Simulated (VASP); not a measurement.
Here is a VASP 6.6.1 calculation.

File INCAR:

```
SYSTEM = HgS
PREC = Accurate ; ENCUT = 520
EDIFF = 1E-6 ; ISMEAR = 0
SIGMA = 0.05 ; LREAL = .FALSE.
LASPH = .TRUE. ; NELM = 80
ALGO = Fast ; ISIF = 2
LWAVE = .FALSE. ; LCHARG = .FALSE.
GGA = PE ; IVDW = 12
NBANDS = 16
```

The input KPOINTS:

```
regular mesh
0
G
  12 12 12
  0 0 0
```

Contents of POSCAR:

```
HgS
1.0
    0.0000000000      2.5483172839      2.5483172839
    2.5483172839      0.0000000000      2.5483172839
    2.5483172839      2.5483172839      0.0000000000
Hg S
1 1
Direct
    0.0000000000      0.0000000000      0.0000000000
    0.5000000000      0.5000000000      0.5000000000
```

Potentials or basis: VASP PAW PBE potentials, release 64 (Hg, S).

Run with:

```sh
$ cat potpaw_PBE.64/Hg/POTCAR potpaw_PBE.64/S/POTCAR > POTCAR
$ mpirun -np 1 vasp_std > vasp.out
```

Problem. Predict the band gap on the k mesh.

Solution. None (metal or under the smearing width).

Problem. Estimate the pressure.

Solution. 30.6 GPa.

Problem. What does it give for the dispersion energy per atom?

Solution. -0.498 eV.

Caveat: the pressure on the cell as given is tens of GPa; pairwise dispersion overbinds metals, which lowers pressure and volume. Spin-orbit coupling is left out, which matters for the levels of Hg.

The PBE+D3(BJ) single point behind this (2 atoms in its input) needed 33 s of wall time on one MPI rank of Intel Xeon Platinum 8559C (Emerald Rapids). The host was shared, so the time is rough.
